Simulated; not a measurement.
# Ta: elastic constants

Aim: for Ta, compute the elastic constants.

Computed with an electronic-structure code (DFT PBE, scalar-relativistic, plane waves, PAW, unless a step's input says otherwise).

2 further runs of the same task are left out: 2 set aside as unsound or not needed.

**Measured values to compare with.**

From “Pressure effects on the electronic structure and superconductivity of (TaNb)0.67(HfZrTi)0.33 high entropy alloy”, 2019, arxiv:1910.08312, for a bulk crystal of Ta: bulk modulus 194 GPa.

From “Superconducting properties of the spin Hall candidate Ta3Sb with eightfold degeneracy”, 2022, arxiv:2204.13579, for a bulk crystal of Ta: debye temperature 246 K.

How close the calculation comes is told below.

## Step 1: Starting point

Symmetry: Im-3m, No. 229, cubic system. The conventional cell has a = 3.322 Å, b = 3.322 Å, c = 3.322 Å, α = 90.00°, β = 90.00°, γ = 90.00°. Ta (site symmetry m-3m) has 8 Ta at 2.88 Å as nearest neighbours.

Coordinates:

```
Ta
1.0
    -1.66091    1.66091    1.66091
     1.66091   -1.66091    1.66091
     1.66091    1.66091   -1.66091
Ta
1
Direct
  0.00000 0.00000 0.00000
```

This cell was relaxed beforehand with the same method: volume 18.33 Å³/atom, gap on the mesh none (metal).

## Step 2: Strained cells: the elastic tensor

input.yaml reads:

```yaml
crystal:
  lattice:
    - [-1.6609138429, 1.6609138429, 1.6609138429]
    - [1.6609138429, -1.6609138429, 1.6609138429]
    - [1.6609138429, 1.6609138429, -1.6609138429]
  atoms:
    - { symbol: Ta, position: [0.0, 0.0, 0.0] }
basis:
  ecutwfc: 420
kpoints:
  mp_grid: { grid: [20, 20, 20] }
hamiltonian:
  xc: pbe
scf:
  occupations: { method: fermi_dirac, width: 0.15 }
output:
  forces: true
  stress: true
  eigenvalues: true
elastic:
  mode: relaxed_ion
  amplitude: 0.005
```

Command:

```sh
$ dft run input.yaml --threads 1 --pin off --max-ram 2560MiB --backend cpu --events-out ev --progress --plain --runs-dir out
```

Log:

```text
Warning: RAYON_NUM_THREADS=1 ignored (pool sized by the plan → 1); use --threads N
Engine: dft, x86_64-unknown-linux-gnu
Pseudopotentials: kind: paw
Pseudopotential: Ta, paw, valence charge 13, recommended cutoff 420 eV (normal), Ta.paw
Functional definition: PBE
  parameter kappa = 0.804
  parameter beta = 0.06672455060314922
  exchange = pbe_x(kappa = kappa, mu = beta*pi^2/3)
  correlation = pbe_c(beta = beta)
Crystal: 1 atoms, lattice volume = 18.327 Å³
Basis set: ecut = 420 eV, 369 PW (Γ), exchange–correlation on 40×40×40 points (8 copies of the dense FFT grid, shifted against one another)
Bands: 11, of which v1, the nominal top of the filled ones, is band 7 counted from 1 (6 counted from 0)
Symmetry: 48 space group operations
Space group: Im-3m (ITA 229), of the structure as read, at distance tolerance 2.6e-5 Å
k-points: 256 of 8000
Non-local potential: Ta, projectors of the file, l = 0: 3, l = 1: 2, l = 2: 2, l = 3: 1
PAW form: soft (Blöchl's): semilocal exchange-correlation on the pseudo side does not see the compensation charge
PAW one-centre angular grid: Ta, 590 points (default); XC on 64 Gauss nodes
Initial density: superposition of atomic densities (neutral atoms: chi_scale 0, normalization atom), corrected by the library's trained network
Initial wavefunctions: pseudopotential atomic-orbital guess
Functional: x = pbe(κ = 0.804, μ = 0.2195149727645171), c = pbe(β = 0.06672455060314922)
SCF iter   1: F=—  HF=-9932.299972 eV  |F-HF|=—  |Δ(HF+E_count)|=         —  Δρ=2.05e-3  dr2=1.84e-4  ethr=1.77e-3  ⟨swp⟩=5.1  Hψ=15435  notcnv=0
preconditioner: auto → none  [metal: Δε(μ)=0.015 eV  Ē_g=8.194 eV  σ=0.150 eV  W_gap=0.02  n_scr=0 (ndim 8)  ℏωp=19.4 eV  f_vac=0.000  D(μ)=1.30/eV (n_scr^D=12)]
SCF iter   2: F=—  HF=-9932.299895 eV  |F-HF|=—  |Δ(HF+E_count)|=   7.75e-5  Δρ=9.76e-4  dr2=4.35e-5  ethr=1.42e-6  ⟨swp⟩=2.3  Hψ=6286  notcnv=0
SCF iter   3: F=—  HF=-9932.299969 eV  |F-HF|=—  |Δ(HF+E_count)|=   7.37e-5  Δρ=1.56e-4  dr2=1.02e-6  ethr=3.35e-7  ⟨swp⟩=2.4  Hψ=3520  notcnv=0
SCF iter   4: F=—  HF=-9932.299969 eV  |F-HF|=—  |Δ(HF+E_count)|=   6.12e-7  Δρ=3.65e-5  dr2=6.92e-8  ethr=7.85e-9  ⟨swp⟩=2.2  Hψ=4475  notcnv=0
SCF iter   5: F=—  HF=-9932.299969 eV  |F-HF|=—  |Δ(HF+E_count)|=   1.80e-8  Δρ=1.22e-5  dr2=7.41e-9  ethr=5.32e-10  ⟨swp⟩=1.7  Hψ=3155  notcnv=0
SCF iter   6: F=—  HF=-9932.299969 eV  |F-HF|=—  |Δ(HF+E_count)|=   2.92e-9  Δρ=2.61e-7  dr2=4.27e-12  ethr=5.70e-11  ⟨swp⟩=2.6  Hψ=4183  notcnv=0
SCF iter   7: F=-9932.299969 eV  HF=-9932.299969 eV  |F-HF|=1.82e-12  |Δ(HF+E_count)|=  9.09e-12  Δρ=3.83e-8  dr2=6.83e-14  ethr=1.00e-12  ⟨swp⟩=3.2  Hψ=11789  notcnv=0
SCF 1 converged in 7 iterations: F = -9932.299969 eV  dr2 = 6.83e-14
Crystal: 1 atoms, lattice volume = 18.144 Å³
Symmetry: 16 space group operations
k-points: 641 of 8000
Initial density: handed on by an earlier stage of this run
Initial wavefunctions: those handed on with the density
iter 1 solved again at ethr=4.85e-7 eV; its pass at ethr=3.10e-3 eV (dr2=6.31e-5 eV) is discarded
SCF iter   1: F=—  HF=-9932.298435 eV  |F-HF|=—  |Δ(HF+E_count)|=         —  Δρ=8.77e-4  dr2=6.31e-5  ethr=4.85e-7  ⟨swp⟩=2.7  Hψ=51509  notcnv=0  defer=7
preconditioner: auto → none  [metal: Δε(μ)=0.006 eV  Ē_g=8.279 eV  σ=0.150 eV  W_gap=0.01  n_scr=0 (ndim 8)  ℏωp=19.5 eV  f_vac=0.000  D(μ)=1.29/eV (n_scr^D=12)]
SCF iter   2: F=—  HF=-9932.298439 eV  |F-HF|=—  |Δ(HF+E_count)|=   4.57e-6  Δρ=4.22e-4  dr2=1.27e-5  ethr=4.85e-7  ⟨swp⟩=1.0  Hψ=7039  notcnv=0  defer=7
SCF iter   3: F=—  HF=-9932.298442 eV  |F-HF|=—  |Δ(HF+E_count)|=   2.35e-6  Δρ=4.51e-5  dr2=2.11e-7  ethr=9.73e-8  ⟨swp⟩=1.0  Hψ=7039  notcnv=0  defer=7
SCF iter   4: F=—  HF=-9932.298441 eV  |F-HF|=—  |Δ(HF+E_count)|=   9.83e-7  Δρ=4.53e-6  dr2=2.30e-9  ethr=1.63e-9  ⟨swp⟩=2.4  Hψ=10697  notcnv=0  defer=7
SCF iter   5: F=—  HF=-9932.298441 eV  |F-HF|=—  |Δ(HF+E_count)|=  2.46e-10  Δρ=1.11e-6  dr2=5.38e-11  ethr=1.77e-11  ⟨swp⟩=2.1  Hψ=10530  notcnv=0  defer=7
SCF iter   6: F=—  HF=-9932.298441 eV  |F-HF|=—  |Δ(HF+E_count)|=  3.64e-11  Δρ=1.02e-7  dr2=1.43e-12  ethr=4.14e-13 (applied; sched 1.00e-12)  ⟨swp⟩=2.1  Hψ=11093  notcnv=0  defer=12
SCF iter   7: F=-9932.298441 eV  HF=-9932.298441 eV  |F-HF|=3.64e-12  |Δ(HF+E_count)|=  3.64e-12  Δρ=5.61e-9  dr2=1.42e-15  ethr=1.00e-12  ⟨swp⟩=4.8  Hψ=23521  notcnv=0
SCF 2 converged in 7 iterations: F = -9932.298441 eV  dr2 = 1.42e-15
Crystal: 1 atoms, lattice volume = 18.511 Å³
iter 1 solved again at ethr=2.10e-9 eV; its pass at ethr=3.10e-3 eV (dr2=2.73e-7 eV) is discarded
SCF iter   1: F=—  HF=-9932.298478 eV  |F-HF|=—  |Δ(HF+E_count)|=         —  Δρ=1.99e-4  dr2=2.73e-7  ethr=2.10e-9  ⟨swp⟩=2.1  Hψ=46646  notcnv=0  defer=2
preconditioner: auto → none  [metal: Δε(μ)=0.001 eV  Ē_g=8.112 eV  σ=0.150 eV  W_gap=0.00  n_scr=0 (ndim 8)  ℏωp=19.3 eV  f_vac=0.000  D(μ)=1.32/eV (n_scr^D=12)]
SCF iter   2: F=—  HF=-9932.298490 eV  |F-HF|=—  |Δ(HF+E_count)|=   1.20e-5  Δρ=9.95e-5  dr2=6.03e-8  ethr=2.10e-9  ⟨swp⟩=1.0  Hψ=7039  notcnv=0  defer=2
SCF iter   3: F=—  HF=-9932.298493 eV  |F-HF|=—  |Δ(HF+E_count)|=   3.19e-6  Δρ=5.39e-6  dr2=1.05e-9  ethr=4.64e-10  ⟨swp⟩=1.0  Hψ=7039  notcnv=0  defer=2
SCF iter   4: F=—  HF=-9932.298493 eV  |F-HF|=—  |Δ(HF+E_count)|=   7.41e-9  Δρ=7.17e-7  dr2=5.38e-12  ethr=8.11e-12  ⟨swp⟩=2.0  Hψ=10345  notcnv=0  defer=2
SCF iter   5: F=—  HF=-9932.298493 eV  |F-HF|=—  |Δ(HF+E_count)|=  1.58e-10  Δρ=5.91e-8  dr2=2.95e-13  ethr=4.14e-14 (applied; sched 1.00e-12)  ⟨swp⟩=2.4  Hψ=11125  notcnv=0  defer=11
SCF iter   6: F=-9932.298493 eV  HF=-9932.298493 eV  |F-HF|=5.46e-12  |Δ(HF+E_count)|=    0.00e0  Δρ=8.25e-9  dr2=1.67e-15  ethr=1.00e-12  ⟨swp⟩=4.1  Hψ=21230  notcnv=0
SCF 3 converged in 6 iterations: F = -9932.298493 eV  dr2 = 1.67e-15
Crystal: 1 atoms, lattice volume = 18.419 Å³
SCF iter   1: F=—  HF=-9932.299598 eV  |F-HF|=—  |Δ(HF+E_count)|=         —  Δρ=2.44e-5  dr2=2.32e-9  ethr=1.00e-12  ⟨swp⟩=8.9  Hψ=55221  notcnv=0  defer=1
preconditioner: auto → none  [metal: Δε(μ)=0.002 eV  Ē_g=8.155 eV  σ=0.150 eV  W_gap=0.00  n_scr=0 (ndim 8)  ℏωp=19.3 eV  f_vac=0.000  D(μ)=1.31/eV (n_scr^D=12)]
SCF iter   2: F=—  HF=-9932.299598 eV  |F-HF|=—  |Δ(HF+E_count)|=   1.48e-7  Δρ=1.22e-5  dr2=5.79e-10  ethr=1.00e-12  ⟨swp⟩=2.2  Hψ=13460  notcnv=0  defer=1
SCF iter   3: F=—  HF=-9932.299598 eV  |F-HF|=—  |Δ(HF+E_count)|=   4.93e-8  Δρ=4.99e-8  dr2=1.95e-13  ethr=1.00e-12  ⟨swp⟩=2.2  Hψ=8591  notcnv=0  defer=1
SCF iter   4: F=-9932.299598 eV  HF=-9932.299598 eV  |F-HF|=1.09e-11  |Δ(HF+E_count)|=  5.46e-12  Δρ=1.20e-8  dr2=1.41e-14  ethr=1.00e-12  ⟨swp⟩=4.3  Hψ=22160  notcnv=0
SCF 4 converged in 4 iterations: F = -9932.299598 eV  dr2 = 1.41e-14
Crystal: 1 atoms, lattice volume = 18.236 Å³
SCF iter   1: F=—  HF=-9932.299591 eV  |F-HF|=—  |Δ(HF+E_count)|=         —  Δρ=7.33e-5  dr2=2.02e-8  ethr=1.00e-12  ⟨swp⟩=9.3  Hψ=56692  notcnv=0  defer=3
preconditioner: auto → none  [metal: Δε(μ)=0.008 eV  Ē_g=8.238 eV  σ=0.150 eV  W_gap=0.01  n_scr=0 (ndim 8)  ℏωp=19.4 eV  f_vac=0.000  D(μ)=1.30/eV (n_scr^D=12)]
SCF iter   2: F=—  HF=-9932.299592 eV  |F-HF|=—  |Δ(HF+E_count)|=   1.31e-6  Δρ=3.66e-5  dr2=5.04e-9  ethr=1.00e-12  ⟨swp⟩=2.0  Hψ=15756  notcnv=0  defer=3
SCF iter   3: F=—  HF=-9932.299593 eV  |F-HF|=—  |Δ(HF+E_count)|=   4.38e-7  Δρ=9.50e-8  dr2=6.70e-13  ethr=1.00e-12  ⟨swp⟩=2.0  Hψ=10638  notcnv=0  defer=3
SCF iter   4: F=-9932.299593 eV  HF=-9932.299593 eV  |F-HF|=0.00e0  |Δ(HF+E_count)|=  3.64e-12  Δρ=2.69e-8  dr2=5.57e-14  ethr=1.00e-12  ⟨swp⟩=4.7  Hψ=23435  notcnv=0
SCF 5 converged in 4 iterations: F = -9932.299593 eV  dr2 = 5.57e-14
Symmetry: 8 space group operations
k-points: 1166 of 8000
iter 1 solved again at ethr=1.33e-6 eV; its pass at ethr=3.10e-3 eV (dr2=1.73e-4 eV) is discarded
SCF iter   1: F=—  HF=-9932.299627 eV  |F-HF|=—  |Δ(HF+E_count)|=         —  Δρ=1.23e-3  dr2=2.16e-4  ethr=1.33e-6  ⟨swp⟩=1.9  Hψ=86948  notcnv=0  defer=8
preconditioner: auto → none  [metal: Δε(μ)=0.003 eV  Ē_g=8.196 eV  σ=0.150 eV  W_gap=0.00  n_scr=0 (ndim 8)  ℏωp=19.4 eV  f_vac=0.000  D(μ)=1.31/eV (n_scr^D=12)]
SCF iter   2: F=—  HF=-9932.299560 eV  |F-HF|=—  |Δ(HF+E_count)|=   6.66e-5  Δρ=4.11e-4  dr2=1.47e-5  ethr=1.33e-6  ⟨swp⟩=1.7  Hψ=14946  notcnv=0  defer=8
SCF iter   3: F=—  HF=-9932.299562 eV  |F-HF|=—  |Δ(HF+E_count)|=   1.06e-6  Δρ=1.04e-4  dr2=6.00e-7  ethr=1.13e-7  ⟨swp⟩=1.5  Hψ=14461  notcnv=0  defer=8
SCF iter   4: F=—  HF=-9932.299561 eV  |F-HF|=—  |Δ(HF+E_count)|=   2.76e-7  Δρ=1.89e-6  dr2=4.12e-10  ethr=4.61e-9  ⟨swp⟩=1.1  Hψ=12986  notcnv=0  defer=8
SCF iter   5: F=—  HF=-9932.299561 eV  |F-HF|=—  |Δ(HF+E_count)|=  2.24e-10  Δρ=5.84e-7  dr2=3.71e-11  ethr=3.17e-12  ⟨swp⟩=2.2  Hψ=21292  notcnv=0  defer=8
SCF iter   6: F=—  HF=-9932.299561 eV  |F-HF|=—  |Δ(HF+E_count)|=  7.28e-12  Δρ=1.75e-7  dr2=9.47e-13  ethr=2.85e-13 (applied; sched 1.00e-12)  ⟨swp⟩=2.0  Hψ=18465  notcnv=0  defer=17
SCF iter   7: F=-9932.299561 eV  HF=-9932.299561 eV  |F-HF|=3.64e-12  |Δ(HF+E_count)|=  3.64e-12  Δρ=1.62e-8  dr2=4.11e-14  ethr=1.00e-12  ⟨swp⟩=4.4  Hψ=41866  notcnv=0
SCF 6 converged in 7 iterations: F = -9932.299561 eV  dr2 = 4.11e-14
iter 1 solved again at ethr=1.77e-9 eV; its pass at ethr=3.10e-3 eV (dr2=2.30e-7 eV) is discarded
SCF iter   1: F=—  HF=-9932.299558 eV  |F-HF|=—  |Δ(HF+E_count)|=         —  Δρ=4.23e-5  dr2=2.34e-7  ethr=1.77e-9  ⟨swp⟩=2.1  Hψ=84115  notcnv=0  defer=8
preconditioner: auto → none  [metal: Δε(μ)=0.003 eV  Ē_g=8.194 eV  σ=0.150 eV  W_gap=0.01  n_scr=0 (ndim 8)  ℏωp=19.4 eV  f_vac=0.000  D(μ)=1.31/eV (n_scr^D=12)]
SCF iter   2: F=—  HF=-9932.299561 eV  |F-HF|=—  |Δ(HF+E_count)|=   2.77e-6  Δρ=1.89e-5  dr2=3.57e-8  ethr=1.77e-9  ⟨swp⟩=1.5  Hψ=14283  notcnv=0  defer=8
SCF iter   3: F=—  HF=-9932.299561 eV  |F-HF|=—  |Δ(HF+E_count)|=   1.64e-9  Δρ=2.88e-6  dr2=9.08e-10  ethr=2.75e-10  ⟨swp⟩=1.0  Hψ=12809  notcnv=0  defer=8
SCF iter   4: F=—  HF=-9932.299561 eV  |F-HF|=—  |Δ(HF+E_count)|=  1.64e-11  Δρ=4.16e-7  dr2=9.37e-12  ethr=6.98e-12  ⟨swp⟩=2.7  Hψ=19830  notcnv=0  defer=8
SCF iter   5: F=—  HF=-9932.299561 eV  |F-HF|=—  |Δ(HF+E_count)|=  3.64e-12  Δρ=7.15e-8  dr2=2.69e-13  ethr=7.21e-14 (applied; sched 1.00e-12)  ⟨swp⟩=2.3  Hψ=18060  notcnv=0  defer=17
SCF iter   6: F=-9932.299561 eV  HF=-9932.299561 eV  |F-HF|=5.46e-12  |Δ(HF+E_count)|=  1.82e-12  Δρ=3.98e-9  dr2=2.27e-15  ethr=1.00e-12  ⟨swp⟩=4.0  Hψ=36359  notcnv=0
SCF 7 converged in 6 iterations: F = -9932.299561 eV  dr2 = 2.27e-15
SCF iter   1: F=—  HF=-9932.299869 eV  |F-HF|=—  |Δ(HF+E_count)|=         —  Δρ=7.08e-7  dr2=1.13e-11  ethr=1.00e-12  ⟨swp⟩=8.8  Hψ=98546  notcnv=0  defer=6
preconditioner: auto → none  [metal: Δε(μ)=0.000 eV  Ē_g=8.196 eV  σ=0.150 eV  W_gap=0.00  n_scr=0 (ndim 8)  ℏωp=19.4 eV  f_vac=0.000  D(μ)=1.30/eV (n_scr^D=12)]
SCF iter   2: F=—  HF=-9932.299869 eV  |F-HF|=—  |Δ(HF+E_count)|=  1.27e-11  Δρ=3.46e-7  dr2=2.36e-12  ethr=8.70e-14 (applied; sched 1.00e-12)  ⟨swp⟩=1.2  Hψ=23180  notcnv=0  defer=17
SCF iter   3: F=-9932.299869 eV  HF=-9932.299869 eV  |F-HF|=1.82e-12  |Δ(HF+E_count)|=  7.28e-12  Δρ=2.43e-8  dr2=2.00e-14  ethr=1.00e-12  ⟨swp⟩=3.0  Hψ=49970  notcnv=0
SCF 8 converged in 3 iterations: F = -9932.299869 eV  dr2 = 2.00e-14
SCF iter   1: F=—  HF=-9932.299869 eV  |F-HF|=—  |Δ(HF+E_count)|=         —  Δρ=7.09e-7  dr2=1.13e-11  ethr=1.00e-12  ⟨swp⟩=9.1  Hψ=101021  notcnv=0  defer=5
SCF iter   2: F=—  HF=-9932.299869 eV  |F-HF|=—  |Δ(HF+E_count)|=  3.64e-12  Δρ=3.46e-7  dr2=2.35e-12  ethr=8.70e-14 (applied; sched 1.00e-12)  ⟨swp⟩=1.3  Hψ=23551  notcnv=0  defer=17
SCF iter   3: F=-9932.299869 eV  HF=-9932.299869 eV  |F-HF|=3.64e-12  |Δ(HF+E_count)|=  5.46e-12  Δρ=2.44e-8  dr2=2.03e-14  ethr=1.00e-12  ⟨swp⟩=3.0  Hψ=49764  notcnv=0
SCF 9 converged in 3 iterations: F = -9932.299869 eV  dr2 = 2.03e-14
SCF converged after 7 iterations
Free energy (F): -9932.299969 eV
Harris-Foulkes:  -9932.299969 eV  (|F-HF|=1.82e-12)
Internal energy: -9932.203770 eV  (E = F + TS)
E sigma→0 (E₀):  -9932.251870 eV
Entropy (-TS):   -0.096199 eV (-96.199 meV/atom)
Fermi energy:    18.308511 eV
--- Per-component energies (eV) ---
  E_band       = -108.151957
  E_kinetic    = 365.601445
  E_local      = -557.470845  (includes V_loc(G=0)·N_el)
  E_nonlocal   = 14.710557
  E_hartree    = 192.894282
  E_xc         = -218.318252
  E_vxc        = -203.859572  (∫ρ·V_xc dr)
  E_paw        = -8396.586793  (= ΣΔE_a)
  E_vpaw       = -112.922244  (= ΣTr[D̂ρ^β])
  E_aug_tail   = 0.000135  (compensation charges beyond the density's cutoff)
  E_ewald      = -1333.034299
  E_smearing   = -0.096199  (= −TS)
  E_closure    = 0.000000  (closes the sum)
  Σ components = -9932.299969   (vs F -9932.299969, Δ=0.00e0)
--- Forces (eV/Å), atoms counted from 1 ---
  atom   1  Ta     0.00000000     0.00000000    -0.00000000
  max |Σ_I F_I| component: 2.72e-32 eV/Å
--- Stress (GPa, compression-positive) ---
       -0.004321       0.000000       0.000000
       -0.000000      -0.004321      -0.000000
       -0.000000       0.000000      -0.004321
  P = ⅓ Tr σ = -0.0043 GPa (-0.043 kbar)
--- Band table (eV; the first three rows and the last of 256) ---
  k-point 0: bands = ["-48.8379", "-14.8098", "-14.8098", "-14.8098", "10.4427", "19.0126", "19.0126", "19.0126", "22.2259", "22.2259", "32.8258"]
  k-point 1: bands = ["-48.8353", "-14.8393", "-14.8190", "-14.8100", "10.5521", "18.9408", "18.9930", "19.1199", "22.1059", "22.2259", "32.9251"]
  k-point 2: bands = ["-48.8277", "-14.9241", "-14.8454", "-14.8104", "10.8714", "18.7398", "18.9135", "19.4392", "21.8358", "22.2310", "33.1862"]
  k-point 255: bands = ["-48.6504", "-15.5869", "-15.5869", "-15.5869", "14.5739", "14.5739", "24.9799", "24.9799", "24.9799", "26.7301", "26.7301"]
--- Elastic constants: 2 strain directions × 4 members + reference (group order 48) ---
  dense FFT box of the reference and of every strained cell: 20×20×20
  strains applied: 11, 23; error gains: componentwise 1.00 (the most a stress slope's error grows in a printed constant), spectral 1.73 (1 for all six strains in a standard setting)
  C = ∂σ_k/∂η_j (tension-positive GPa; Voigt order 11 22 33 23 13 12):
       263.158    158.734    158.734     -0.000     -0.000     -0.000
       158.734    263.158    158.734     -0.000      0.000     -0.000
       158.734    158.734    263.158     -0.000     -0.000      0.000
         0.000     -0.000     -0.000     71.802     -0.000     -0.000
        -0.000      0.000     -0.000     -0.000     71.802     -0.000
        -0.000      0.000     -0.000     -0.000      0.000     71.802
  reference stress σ⁰ (GPa):      0.004      0.004      0.004     -0.000      0.000     -0.000
  C* (energy form; C + prestress term) asymmetry max|C*_kj − C*_jk| = 5.684e-14 GPa — a small one proves nothing (zero by symmetry where the batch's group is 432, −43m or m−3m); a large one is finite-difference/SCF noise where every solve meets its electron count
  moduli (Voigt/Reuss/Hill, GPa): K = 193.54/193.54/193.54   G = 63.97/62.43/63.20   E = 170.99   ν = 0.353
  mechanically stable: yes (min eigenvalue of sym C = 71.80 GPa)
  strain η (Voigt 11):  stress-route row diagonal C_11 = 263.16 GPa, energy-path curvature d²(F+E_count+ΔE)/dδ²/Ω₀ = 263.17 GPa
    cells at ±δ against ±2δ: C31 158.78 and 158.90 GPa, apart by 0.05 % of the column's largest entry
         δ    σ_11 (GPa)             F (eV)   n_scf  n_hpsi   n_pw
    -1.000e-2      -2.7074       -9932.2984406       7  129180    370   relax 0 steps, max|allowed force component| 0.00e0 eV/Å
    -5.000e-3      -1.3316       -9932.2995927       4  114291    370   relax 0 steps, max|allowed force component| 0.00e0 eV/Å
     5.000e-3       1.2999       -9932.2995979       4  107182    374   relax 0 steps, max|allowed force component| 0.00e0 eV/Å
     1.000e-2       2.5555       -9932.2984933       6  111178    375   relax 0 steps, max|allowed force component| 0.00e0 eV/Å
  strain η (Voigt 23):  stress-route row diagonal C_44 = 71.80 GPa, energy-path curvature d²(F+E_count+ΔE)/dδ²/Ω₀ = 71.80 GPa
    cells at ±δ against ±2δ: C44 71.78 and 71.72 GPa, apart by 0.09 % of the column's largest entry
         δ    σ_23 (GPa)             F (eV)   n_scf  n_hpsi   n_pw
    -1.000e-2      -0.7172       -9932.2995612       7  225050    372   relax 0 steps, max|allowed force component| 0.00e0 eV/Å
    -5.000e-3      -0.3589       -9932.2998694       3  188402    370   relax 0 steps, max|allowed force component| 0.00e0 eV/Å
     5.000e-3       0.3589       -9932.2998694       3  185778    370   relax 0 steps, max|allowed force component| 0.00e0 eV/Å
     1.000e-2       0.7172       -9932.2995612       6  199546    372   relax 0 steps, max|allowed force component| 0.00e0 eV/Å
```

It took 68 s on 1 thread of AMD EPYC 7R13 (Zen 3), shared host; peak memory 0.58 GiB.

What follows for a polycrystal (Hill averages; density 16.395 g/cm³):

| quantity | value |
| --- | --- |
| bulk modulus B | 193.5 GPa |
| shear modulus G | 63.2 GPa |
| B/G | 3.06 |
| universal anisotropy index | 0.12 |
| sound speeds v_l, v_t | 4116, 1963 m/s |
| Debye temperature Θ | 249 K |

Young's modulus by Cartesian direction:

```
direction  E (GPa)
(1, 0, 0)      144
(0, 1, 0)      144
(0, 0, 1)      144
(1, 1, 0)      177
(1, 0, 1)      177
(0, 1, 1)      177
(1, 1, 1)      192
```

## Step 3: Outcome

| quantity | value |
| --- | --- |
| C11, C12, C44 (relaxed-ion) | 263, 159, 72 GPa |
| B, G, E (Hill) (relaxed-ion) | 194, 63, 171 GPa |
| Poisson ratio (relaxed-ion) | 0.35 |
| Debye temperature | 249 K |

**Reading.** It is stable against strain: the least eigenvalue of C is 72 GPa. B/G = 3.06 lies over 1.75, which by Pugh's rule of thumb suggests ductile behaviour; Young's modulus ranges from about 144 to 192 GPa with direction. Against the measured bulk modulus of Ta, 194 GPa (quoted in “Pressure effects on the electronic structure and superconductivity of (TaNb)0.67(HfZrTi)0.33 high entropy alloy”, 2019, arxiv:1910.08312), the calculated 194 GPa is off by -0.2 %. The run is for a static lattice at zero temperature. Against the measured Debye temperature of Ta, 246 K (quoted in “Superconducting properties of the spin Hall candidate Ta3Sb with eightfold degeneracy”, 2022, arxiv:2204.13579), the calculated 249 K is off by +1.4 %. The runs treat Ta without spin-orbit coupling. In a metal such response values depend on mesh and smearing, which were not converged here.
